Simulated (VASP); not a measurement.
# GaP (P6_3mc) in VASP: notebook, part 2 of 2

VASP 6.6.1.

## 4. Relaxation of cell and atoms, PBE

File INCAR:

```
SYSTEM = GaP
PREC = Accurate
ENCUT = 600
EDIFF = 1E-6
ISMEAR = -1
SIGMA = 0.05
LREAL = .False.
LASPH = .True.
NELM = 80
ALGO = Fast
ISIF = 3
LWAVE = .False.
LCHARG = .False.
GGA = PE
IBRION = 2
NSW = 60
EDIFFG = -0.01
```

File KPOINTS:

```
regular mesh
0
Gamma
  8 8 4
  0 0 0
```

File POSCAR:

```
GaP
1.0
    3.8417188846      0.0000000000      0.0000000000
   -1.9208594423      3.3270261483      0.0000000000
    0.0000000000      0.0000000000      6.3329327300
Ga P
2 2
Direct
    0.3333333333      0.6666666667      0.0000544900
    0.6666666667      0.3333333333      0.5000544900
    0.3333333333      0.6666666667      0.3739455100
    0.6666666667      0.3333333333      0.8739455100
```

Potentials or basis: VASP PAW PBE potentials, release 64 (Ga_d, P).

Launch:

```sh
$ cat potpaw_PBE.64/Ga_d/POTCAR potpaw_PBE.64/P/POTCAR > POTCAR
$ mpirun -np 1 vasp_std > vasp.out
```

Hardware: 1 thread of Intel Xeon Platinum 8559C (Emerald Rapids), shared host.

Results (log left out):

```
Free energy                            : -18.2158 eV
Relaxed volume                         : 20.85 Å³/atom
Relaxed cell                           : a = 3.880 Å, b = 3.880 Å, c = 6.395 Å, α = 90.00°, β = 90.00°, γ = 120.00°
Space group after relaxing (to 0.05 Å) : P6_3mc (No. 186)
Energy gained by relaxing              : 4.6 meV/atom
Ionic steps                            : 3
Pressure after relaxing                : 0.0 GPa
Largest force after relaxing           : 0.010 eV/Å
Band gap on the k mesh                 : 1.29 eV, direct
```

Forces in eV/Å, atoms in the order of the input:
```
Ga   0.000  0.000 -0.010
Ga   0.000  0.000 -0.010
P    0.000  0.000  0.010
P    0.000  0.000  0.010
```

The path:
| step | energy change (eV) | largest force (eV/Å) | pressure (GPa) | volume (Å³) |
| --- | --- | --- | --- | --- |
| 1 | 0.0000 | 0.0024 | 2.54 | 80.94 |
| 2 | -0.0134 | 0.0161 | -1.12 | 84.77 |
| 3 | -0.0184 | 0.0096 | 0.03 | 83.38 |

Final structure:
```
CELL_PARAMETERS angstrom
3.88007 0.00000 0.00000
-1.94003 3.36024 0.00000
0.00000 0.00000 6.39535
ATOMIC_POSITIONS crystal
Ga 0.33333 0.66667 0.00007
Ga 0.66667 0.33333 0.50007
P 0.33333 0.66667 0.37393
P 0.66667 0.33333 0.87393
```

Levels at points of the mesh, in eV from the valence-band top:
| k point | band 16 | band 17 | band 18 | band 19 | band 20 | band 21 |
| --- | --- | --- | --- | --- | --- | --- |
| (0.00, 0.00, 0.00) | -0.18 | 0.00 | 0.00 | 1.29 | 1.60 | 3.67 |
| (0.50, 0.00, 0.00) | -2.64 | -2.36 | -1.16 | 1.56 | 2.79 | 3.81 |
| (0.00, 0.00, 0.50) | -0.67 | -0.67 | -0.67 | 2.05 | 2.05 | 4.42 |
| (0.50, 0.00, 0.50) | -2.11 | -2.02 | -2.02 | 1.67 | 1.67 | 3.08 |

## 5. Relaxation of cell and atoms, PBE

File INCAR:

```
PREC     = Accurate       # precision mode
ENCUT    = 680            # plane-wave cutoff, eV
EDIFF    = 1E-7           # SCF threshold, eV
ISMEAR   = -1             # smearing method
SIGMA    = 0.05           # smearing width, eV
LREAL    = F              # projectors in reciprocal space
LASPH    = T              # aspherical terms in the spheres
NELM     = 60             # most SCF steps
ALGO     = Fast           # electronic algorithm
ISIF     = 3              # what is computed and relaxed
LWAVE    = F              # write WAVECAR
LCHARG   = F              # write CHGCAR
GGA      = PE             # functional
IBRION   = 2              # ionic algorithm
NSW      = 60             # ionic steps
EDIFFG   = -0.005         # ionic threshold
```

File KPOINTS:

```
Automatic mesh
0
Gamma
  8 8 4
```

POSCAR is that of step 4.

Potentials or basis: VASP PAW PBE potentials, release 64 (Ga_d_GW, P_GW).

Launch:

```sh
$ cat potpaw_PBE.64/Ga_d_GW/POTCAR potpaw_PBE.64/P_GW/POTCAR > POTCAR
$ mpirun -np 1 vasp_std > vasp.out
```

It converged, with:

```
Free energy                            : -18.1905 eV
Relaxed volume                         : 20.85 Å³/atom
Relaxed cell                           : a = 3.881 Å, b = 3.881 Å, c = 6.395 Å, α = 90.00°, β = 90.00°, γ = 120.00°
Space group after relaxing (to 0.05 Å) : P6_3mc (No. 186)
Energy gained by relaxing              : 4.7 meV/atom
Ionic steps                            : 8
Pressure after relaxing                : 0.0 GPa
Band gap on the k mesh                 : 1.29 eV, direct
```

Step by step:
```tsv
step	energy change (eV)	largest force (eV/Å)	pressure (GPa)	volume (Å³)
1	0.0000	0.0032	2.21	80.94
2	-0.0167	0.0143	-0.79	84.26
3	-0.0188	0.0103	-0.41	83.50
4	-0.0185	0.0084	0.21	83.08
5	-0.0187	0.0092	0.25	83.22
6	-0.0188	0.0097	0.08	83.36
7	-0.0188	0.0100	-0.01	83.41
8	-0.0188	0.0005	0.01	83.41
```

Final structure:
```
CELL_PARAMETERS angstrom
3.88073 0.00000 0.00000
-1.94036 3.36081 0.00000
0.00000 0.00000 6.39533
ATOMIC_POSITIONS crystal
Ga 0.33333 0.66667 0.00000
Ga 0.66667 0.33333 0.50000
P 0.33333 0.66667 0.37400
P 0.66667 0.33333 0.87400
```

Levels at points of the mesh, in eV from the valence-band top:
```tsv
k point	band 15	band 16	band 17	band 18	band 19	band 20	band 21	band 22
(0.00, 0.00, 0.00)	-1.19	-0.17	0.00	0.00	1.29	1.59	3.67	3.67
(0.50, 0.00, 0.00)	-4.05	-2.64	-2.36	-1.16	1.56	2.79	3.81	4.64
(0.00, 0.00, 0.50)	-0.67	-0.67	-0.67	-0.67	2.04	2.04	4.42	4.42
(0.50, 0.00, 0.50)	-2.10	-2.10	-2.02	-2.02	1.67	1.67	3.07	3.07
```

## 6. Relaxation of cell and atoms, PBE

File INCAR:

```
PREC = Accurate
ENCUT = 630
EDIFF = 1E-6
ISMEAR = -1
SIGMA = 0.05
LREAL = F
LASPH = T
NELM = 100
ALGO = Normal
ISIF = 3
LWAVE = F
LCHARG = F
GGA = PE
IBRION = 2
NSW = 60
EDIFFG = -0.01
```

File KPOINTS:

```
regular mesh
0
Gamma
  8 8 4
```

POSCAR is that of step 5.

Potentials or basis: VASP PAW PBE potentials, release 64 (Ga_d_GW, P_GW).

Launch:

```sh
$ cat potpaw_PBE.64/Ga_d_GW/POTCAR potpaw_PBE.64/P_GW/POTCAR > POTCAR
$ mpirun -np 1 vasp_std > vasp.out
```

The run converged. Its results:

* Free energy: -18.1857 eV
* Relaxed volume: 20.80 Å³/atom
* Relaxed cell: a = 3.877 Å, b = 3.877 Å, c = 6.391 Å, α = 90.00°, β = 90.00°, γ = 120.00°
* Space group after relaxing (to 0.05 Å): P6_3mc (No. 186)
* Energy gained by relaxing: 4.0 meV/atom
* Ionic steps: 3
* Pressure after relaxing: -0.1 GPa
* Largest force after relaxing: 0.009 eV/Å
* Band gap on the k mesh: 1.30 eV, direct

Forces on the atoms (eV/Å):
```
Ga   0.000  0.000 -0.009
Ga   0.000  0.000 -0.009
P    0.000  0.000  0.009
P    0.000  0.000  0.009
```

The path:
```csv
step,energy change (eV),largest force (eV/Å),pressure (GPa),volume (Å³)
1,0.0000,0.0031,2.33,80.94
2,-0.0115,0.0148,-1.04,84.45
3,-0.0160,0.0086,-0.06,83.20
```

Final structure:
```
Ga P
1.0
     3.87721    0.00000    0.00000
    -1.93860    3.35776    0.00000
     0.00000    0.00000    6.39055
Ga P
2 2
Direct
  0.33333 0.66667 0.00007
  0.66667 0.33333 0.50007
  0.33333 0.66667 0.37393
  0.66667 0.33333 0.87393
```

Levels at points of the mesh, in eV from the valence-band top:
```csv
k point,band 16,band 17,band 18,band 19,band 20,band 21
"(0.00, 0.00, 0.00)",-0.18,0.00,0.00,1.30,1.61,3.66
"(0.50, 0.00, 0.00)",-2.65,-2.37,-1.16,1.56,2.79,3.81
"(0.00, 0.00, 0.50)",-0.68,-0.68,-0.68,2.05,2.05,4.42
"(0.50, 0.00, 0.50)",-2.11,-2.03,-2.03,1.67,1.67,3.07
```

A k mesh can miss the band edges.

## 7. Summary

```tsv
task	potentials or basis	cell	cutoff (eV)	smearing	gap on the mesh (eV)	pressure (GPa)	relaxed volume (Å³/atom)	largest force (eV/Å)
single point	VASP PAW PBE potentials, release 64 (Ga_d, P)	as given	520	gaussian 0.029 eV	1.37	2.5	-	-
relaxation of cell and atoms	VASP PAW PBE potentials, release 64 (Ga, P)	relaxed	580	fermi-dirac 0.05 eV	1.29	0.0	21.17	-
relaxation of cell and atoms	VASP PAW PBE potentials, release 64 (Ga_d, P)	relaxed	600	fermi-dirac 0.05 eV	1.29	0.0	20.85	0.01
relaxation of cell and atoms	VASP PAW PBE potentials, release 64 (Ga_d_GW, P_GW)	relaxed	680	fermi-dirac 0.05 eV	1.29	0.0	20.85	-
relaxation of cell and atoms	VASP PAW PBE potentials, release 64 (Ga_d_GW, P_GW)	relaxed	630	fermi-dirac 0.05 eV	1.30	-0.1	20.80	0.01
```

Alike in all rows: level PBE; no spin polarisation; k mesh 8 × 8 × 4.

Absolute energies hang on the potentials; compare differences alone.
